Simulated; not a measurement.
**InHg: frozen-core PAW against all-electron methods**

```xyz
2
Lattice="1.8258 1.0541 4.4426 -1.8258 1.0541 4.4426 0.0000 -2.1082 4.4426" Properties=species:S:1:pos:R:3 pbc="T T T"
In    0.0000    0.0000    6.6639
Hg    0.0000    0.0000    0.0000
```

Atoms are numbered in the order listed.

Structure from Materials Project entry mp-20132 (possibly hypothetical), not relaxed further.

Spin–orbit coupling is left out, though it moves levels of the heavy atoms by tenths of an eV or more.

Methods: DFT, r2SCAN, PAW with the program's default frozen-core files, scalar-relativistic; DFT, r2SCAN, all-electron PAW with datasets made for the crystal, scalar-relativistic; DFT, r2SCAN, all-electron LAPW, scalar-relativistic.

For PAW: a Γ-centred 12×12×12 k mesh, Fermi–Dirac smearing of 0.05 eV, cutoff 500 eV, no spin polarisation; the PAW files were made with PBE, and the program remakes their frozen cores for this functional. The crystal-made all-electron datasets (AE datasets) take a cutoff of 260 eV at this cell. LAPW targets a basis error of 1 meV/atom. The runs share mesh, smearing and spin set-up. Plane-wave (PAW) pressures include the program's estimate of the Pulay term.

Stress and pressure are positive in compression.

No spin–orbit coupling: at heavy atoms the gradients can be off by tens of per cent for that reason.

In a metal, gradients converge slowly with the k mesh: the values move by tens of per cent from one mesh to another, at times in sign, so only the comparison on one mesh counts.

Levels count from the Fermi level.

```
                             quantity     PAW  AE datasets    LAPW
                       pressure (GPa)   -0.04        -0.03   -0.03
                      stress xx (GPa)    0.21         0.22    0.22
                      stress zz (GPa)   -0.55        -0.54   -0.54
       highest filled level at T (eV)  -7.046       -7.046  -7.046
         lowest empty level at T (eV)   7.553        7.557   7.556
       highest filled level at Γ (eV)  -1.002       -1.003  -1.003
         lowest empty level at Γ (eV)   0.459        0.461   0.460
      highest filled level at H2 (eV)  -1.047       -1.047  -1.047
        lowest empty level at H2 (eV)   3.877        3.878   3.878
field gradient Vzz at In1 (10²¹ V/m²)   -5.55        -5.84       –
field gradient Vzz at Hg2 (10²¹ V/m²)  -19.35       -19.37       –
```

PAW's pressure differs from the LAPW value by about 0.01 GPa or less.

Run times: 3 timed runs behind this (inputs of 2 atoms) took 47 s to 2.3 min of wall time each, on one thread (processor not recorded). The program was a development build.
